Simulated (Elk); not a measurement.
# TiTe (P6_3/mmc) in Elk: further runs

One crystal, TiTe, is run at these levels: LDA; tasks: equation of state.

Everything below comes from runs of Elk 11.2.3 (patched build). Logs are shortened: lines on timing, memory, paths and dates and some standing lists are left out, and cuts for length are marked.

## Step 1: The structure

The structure is hexagonal, space group P6_3/mmc (No. 194). The conventional cell has a = 3.842 Å, b = 3.842 Å, c = 6.403 Å, α = 90.00°, β = 90.00°, γ = 120.00°. Te (site symmetry -6m2) is surrounded by 6 Ti at 2.74 Å. Around Ti (site symmetry -3m) lie 6 Te at 2.74 Å.

## Step 2: Equation of state, LDA, 19.24 Å³/atom (volume scaled by 0.94)

elk.in

```
tasks
  0

xctype
  3

rgkmax
  10.0

gmaxvr
  20.0

lmaxapw
  10

lmaxo
  10

nrmtscf
  1.5

nxlo
  2

lorbcnd
  .true.

nempty
  8

epspot
  1e-06

epsengy
  1e-05

maxscl
  120

stype
  3

swidth
  0.001837466

tforce
  .true.

sppath
  './'

avec
  7.11211622904 0.00000000000 0.00000000000
  -3.55605811442 6.15927332894 0.00000000000
  0.00000000000 0.00000000000 11.85290999852

atoms
  2
  'Te.in'
  2
  0.6666666667 0.3333333333 0.7500000000   0.000 0.000 0.000
  0.3333333333 0.6666666667 0.2500000000   0.000 0.000 0.000
  'Ti.in'
  2
  0.0000000000 0.0000000000 0.5000000000   0.000 0.000 0.000
  0.0000000000 0.0000000000 0.0000000000   0.000 0.000 0.000

ngridk
  8 8 4
```

Te.in

```
 'Te'                                       : spsymb
 'tellurium'                                : spname
  -52.0000                                  : spzn
   232600.5708                              : spmass
  0.277350E-06    2.5200    40.9670    600    : rminsp, rmt, rmaxsp, nrmt
  17                                        : nstsp
   1   0   1   2.00000  T                   : nsp, lsp, ksp, occsp, spcore
   2   0   1   2.00000  T
   2   1   1   2.00000  T
   2   1   2   4.00000  T
   3   0   1   2.00000  T
   3   1   1   2.00000  T
   3   1   2   4.00000  T
   3   2   2   4.00000  T
   3   2   3   6.00000  T
   4   0   1   2.00000  T
   4   1   1   2.00000  T
   4   1   2   4.00000  T
   4   2   2   4.00000  F
   4   2   3   6.00000  F
   5   0   1   2.00000  F
   5   1   1   2.00000  F
   5   1   2   2.00000  F
   1                                        : apword
    0.1500   0  F                           : apwe0, apwdm, apwve
   0                                        : nlx
   5                                        : nlorb
   0   2                                    : lorbl, lorbord
    0.1500   0  F                           : lorbe0, lorbdm, lorbve
    0.1500   1  F
   1   2                                    : lorbl, lorbord
    0.1500   0  F                           : lorbe0, lorbdm, lorbve
    0.1500   1  F
   2   2                                    : lorbl, lorbord
    0.1500   0  F                           : lorbe0, lorbdm, lorbve
    0.1500   1  F
   2   2                                    : lorbl, lorbord
    0.1500   0  F                           : lorbe0, lorbdm, lorbve
   -1.5022   0  T
   0   2                                    : lorbl, lorbord
    0.1500   0  F                           : lorbe0, lorbdm, lorbve
   -0.5594   0  T
```

Ti.in

```
 'Ti'                                       : spsymb
 'titanium'                                 : spname
  -22.0000                                  : spzn
   87256.20317                              : spmass
  0.426401E-06    2.3200    49.1981    500    : rminsp, rmt, rmaxsp, nrmt
   9                                        : nstsp
   1   0   1   2.00000  T                   : nsp, lsp, ksp, occsp, spcore
   2   0   1   2.00000  T
   2   1   1   2.00000  T
   2   1   2   4.00000  T
   3   0   1   2.00000  F
   3   1   1   2.00000  F
   3   1   2   4.00000  F
   3   2   2   2.00000  F
   4   0   1   2.00000  F
   1                                        : apword
    0.1500   0  F                           : apwe0, apwdm, apwve
   0                                        : nlx
   5                                        : nlorb
   0   2                                    : lorbl, lorbord
    0.1500   0  F                           : lorbe0, lorbdm, lorbve
    0.1500   1  F
   1   2                                    : lorbl, lorbord
    0.1500   0  F                           : lorbe0, lorbdm, lorbve
    0.1500   1  F
   2   2                                    : lorbl, lorbord
    0.1500   0  F                           : lorbe0, lorbdm, lorbve
    0.1500   1  F
   0   2                                    : lorbl, lorbord
    0.1500   0  F                           : lorbe0, lorbdm, lorbve
   -2.2872   0  T
   1   2                                    : lorbl, lorbord
    0.1500   0  F                           : lorbe0, lorbdm, lorbve
   -1.4164   0  T
```

Potentials or basis: APW+lo converged.

On the command line:

```
OMP_NUM_THREADS=4 elk
```

INFO.OUT:

```text
┌─────────────────────────┐
│ Elk code version 11.2.3 │
└─────────────────────────┘

All units are atomic (Hartree, Bohr, etc.)

┌─────────────────────────────────────────────────┐
│ Ground-state run starting from atomic densities │
└─────────────────────────────────────────────────┘

Lattice vectors :
   7.112116229       0.000000000       0.000000000
  -3.556058114       6.159273329       0.000000000
   0.000000000       0.000000000       11.85291000

Reciprocal lattice vectors :
  0.8834480631      0.5100589770      -0.000000000
   0.000000000       1.020117954       0.000000000
   0.000000000      -0.000000000      0.5300964327

Unit cell volume      :    519.2222673
Brillouin zone volume :   0.4777341595

Muffin-tin inner radius fraction :   0.1000000000E-01

Nuclei treated as point charges

Species : 1 (Te)
 parameters loaded from : Te.in
 name : tellurium
 nuclear charge    :   -52.00000000
 electronic charge :    52.00000000
 atomic mass :    232600.5708
 muffin-tin radius :    2.520000000
 number of radial points in muffin-tin :    897
 inner part over the whole radius :   0.9849906413E-02
 number on inner part of muffin-tin    :    645
 approximate nuclear radius :   0.8944870508E-04
 number of mesh points to nuclear radius :    338
 atomic positions (lattice), magnetic fields (Cartesian) :
  1 :   0.16666667  0.33333333  0.25000000    0.00000000  0.00000000  0.00000000
  2 :  -0.16666667 -0.33333333 -0.25000000    0.00000000  0.00000000  0.00000000

Species : 2 (Ti)
 parameters loaded from : Ti.in
 name : titanium
 nuclear charge    :   -22.00000000
 electronic charge :    22.00000000
 atomic mass :    87256.20317
 muffin-tin radius :    2.320000000
 number of radial points in muffin-tin :    749
 inner part over the whole radius :   0.9882118917E-02
 number on inner part of muffin-tin    :    532
 approximate nuclear radius :   0.6805665174E-04
 number of mesh points to nuclear radius :    258
 atomic positions (lattice), magnetic fields (Cartesian) :
  1 :   0.50000000  0.00000000  0.00000000    0.00000000  0.00000000  0.00000000
  2 :   0.50000000  0.00000000  0.50000000    0.00000000  0.00000000  0.00000000

Total number of atoms per unit cell :    4
Total muffin-tin volume :    238.6787403
 ratio of muffin-tin to unit cell volume :   0.4596851009

Spin treatment :
 spin-unpolarised

Number of Bravais lattice symmetries :   24
Number of crystal symmetries         :   24
Crystal has inversion symmetry
Real symmetric eigensolver will be used

k-point grid :      8     8     4
k-point offset :    0.000000000       0.000000000       0.000000000
k-point set is reduced with full crystal symmetry group
Total number of k-points :       30

Muffin-tin radius times maximum |G+k| :    10.00000000
 using average radius
Maximum |G+k| for APW functions       :    4.132231405
Maximum (1/2)|G+k|²                   :    8.537668192
Maximum |G| for potential and density :    20.00000000
Constant for pseudocharge density :   13
 order of it for each species :   20  20
 order of it for pair densities of each species (exact exchange by exxq0 0: 24) :   20  18
Radial integration step length :    1

G-vector grid sizes :     48    48    80
Number of G-vectors :    70119

Maximum angular momentum used for
 APW functions            :   10
 outer part of muffin-tin :   10
 inner part of muffin-tin :    2

Total nuclear charge    :   -148.0000000
Total core charge       :    92.00000000
Total valence charge    :    56.00000000
Total excess charge     :    0.000000000
Total electronic charge :    148.0000000

Effective Wigner radius, rₛ :   0.9426149603

Number of empty states         :     32
Total number of valence states :     61
Total number of core states    :     92

Conduction state local-orbitals added automatically
Third-order local-orbitals added for an l without core states : F
Total number of local-orbitals :    604

Exchange-correlation functional :      3     0     0
 Perdew-Wang/Ceperley-Alder, Phys. Rev. B 45, 13244 (1992)
 gradient requirement :    0
 local density approximation (LDA)

Smearing type :    3
[... 16 lines left out ...]

Energies :
 Fermi                       :     0.23383620871588
 sum of occupied eigenvalues :     -9243.0629409954
 electron kinetic            :      16075.562747247
 core electron kinetic       :      15602.059342002
 Coulomb                     :     -30941.479314628
 Coulomb potential           :     -24745.240997676
 nuclear-nuclear             :     -1687.3397063459
 electron-nuclear            :     -33798.575220309
 Madelung                    :     -18568.858815790
 xc potential                :     -573.38469056643
 exchange                    :     -408.33994036902
 correlation                 :     -13.629665054286
 electron entropic           :    -0.11323622916225E-02
 total energy                :     -15287.887305166

Density of states at Fermi energy :    99.27666659
 (states/Hartree/unit cell)

[... 46 lines left out ...]
Estimated direct band gap   :   0.1139147820E-01
 at k-point 20

Charges :
 core                        :    92.00000000
 valence                     :    56.00000000
 interstitial                :    7.138708550
 muffin-tins (core leakage)
  species : 1 (Te)
   atom 1                    :    49.88465296     (  0.6881740945E-03)
   atom 2                    :    49.88465296     (  0.6881740945E-03)
  species : 2 (Ti)
   atom 1                    :    20.54599277     ( -0.7499678905E-06)
   atom 2                    :    20.54599277     ( -0.7499678905E-06)
 total in muffin-tins        :    140.8612915
 total calculated charge     :    147.9986327
 total charge                :    148.0000000
 error                       :   0.1367337906E-02

RMS change in Kohn-Sham potential (target) :   0.8730493141E-01 (  0.1000000000E-05)
Absolute change in total energy (target)   :   0.4287389304     (  0.1000000000E-04)

[... 13 loops left out; their totals and residuals stand in TOTENERGY.OUT and RMSDVS.OUT ...]

┌──────────────────┐
│ Loop number : 16 │
└──────────────────┘

Energies :
 Fermi                       :     0.39689395656987
 sum of occupied eigenvalues :     -9223.9813370135
 electron kinetic            :      16079.843101857
 core electron kinetic       :      15603.178898585
 Coulomb                     :     -30944.510441885
 Coulomb potential           :     -24744.354170759
 nuclear-nuclear             :     -1687.3397063459
 electron-nuclear            :     -33805.862956546
 Madelung                    :     -18572.333356505
 xc potential                :     -559.47026811152
 exchange                    :     -408.40528516214
 correlation                 :     -13.629325028461
 electron entropic           :    -0.11626108360986E-02
 total energy                :     -15286.703112829

Density of states at Fermi energy :    105.3575404
 (states/Hartree/unit cell)

Estimated indirect band gap :   0.1489546288E-02
 from k-point 16 to k-point 8
Estimated direct band gap   :   0.1329290536E-01
 at k-point 17

Charges :
 core                        :    92.00000000
 valence                     :    56.00000000
 interstitial                :    7.179884487
 muffin-tins (core leakage)
  species : 1 (Te)
   atom 1                    :    50.03347962     (  0.6562609334E-03)
   atom 2                    :    50.03347962     (  0.6562609334E-03)
  species : 2 (Ti)
   atom 1                    :    20.37657814     ( -0.7499898587E-06)
   atom 2                    :    20.37657814     ( -0.7499898587E-06)
 total in muffin-tins        :    140.8201155
 total calculated charge     :    147.9986959
 total charge                :    148.0000000
 error                       :   0.1304140652E-02

RMS change in Kohn-Sham potential (target) :   0.4116127342E-08 (  0.1000000000E-05)
Absolute change in total energy (target)   :   0.2922262865E-05 (  0.1000000000E-04)

Convergence targets achieved

┌──────────────────┐
│ Loop number : 17 │
└──────────────────┘

Energies :
 Fermi                       :     0.39689395413645
 sum of occupied eigenvalues :     -9223.9813373495
 electron kinetic            :      16079.843101407
 core electron kinetic       :      15603.178898357
 Coulomb                     :     -30944.510441697
 Coulomb potential           :     -24744.354170707
 nuclear-nuclear             :     -1687.3397063459
 electron-nuclear            :     -33805.862956327
 Madelung                    :     -18572.333356344
 xc potential                :     -559.47026804958
 exchange                    :     -408.40528515745
 correlation                 :     -13.629325028560
 electron entropic           :    -0.11626108423061E-02
 total energy                :     -15286.703113087

Density of states at Fermi energy :    105.3575404
 (states/Hartree/unit cell)

Estimated indirect band gap :   0.1489546739E-02
 from k-point 16 to k-point 8
Estimated direct band gap   :   0.1329290508E-01
 at k-point 17

Charges :
 core                        :    92.00000000
 valence                     :    56.00000000
 interstitial                :    7.179884474
 muffin-tins (core leakage)
  species : 1 (Te)
   atom 1                    :    50.03347962     (  0.6562609327E-03)
   atom 2                    :    50.03347962     (  0.6562609327E-03)
  species : 2 (Ti)
   atom 1                    :    20.37657814     ( -0.7499888213E-06)
   atom 2                    :    20.37657814     ( -0.7499888213E-06)
 total in muffin-tins        :    140.8201155
 total calculated charge     :    147.9986959
 total charge                :    148.0000000
 error                       :   0.1304140652E-02

┌──────────────────────────────┐
│ Self-consistent loop stopped │
└──────────────────────────────┘

Warning : core states of species 1 leak from the muffin-tin :   0.6562609327E-03

Wrote STATE.OUT

Forces :
 species :    1 (Te)
  atom :    1
   Hellmann-Feynman          :     0.00000000    0.00000000    0.00000000
   IBS                       :    -0.00000000   -0.00000000   -0.00000000
   total force               :    -0.00000000   -0.00000000    0.00000000
   total magnitude           :     0.00000000
  atom :    2
   Hellmann-Feynman          :    -0.00000000    0.00000000    0.00000000
   IBS                       :     0.00000000    0.00000000   -0.00000000
   total force               :     0.00000000    0.00000000   -0.00000000
   total magnitude           :     0.00000000
 species :    2 (Ti)
  atom :    1
   Hellmann-Feynman          :     0.00000000    0.00000000   -0.00000000
   IBS                       :    -0.00000000   -0.00000000    0.00000000
   total force               :     0.00000000    0.00000000    0.00000000
   total magnitude           :     0.00000000
  atom :    2
   Hellmann-Feynman          :     0.00000000    0.00000000    0.00000000
   IBS                       :    -0.00000000    0.00000000   -0.00000000
   total force               :    -0.00000000    0.00000000    0.00000000
   total magnitude           :     0.00000000
```

Wall time 2 min (4 threads of Intel Xeon 6975P-C (Granite Rapids), shared host); peak memory 0.7 GiB.

Results:

* Free energy: -415972.3828 eV
* Band gap on the k mesh: none (metal or under the smearing width)
* Density of states at the Fermi level: 3.87 states/eV per cell

Caveat: some core charge leaks from the spheres.

[end of part 1 of 2]
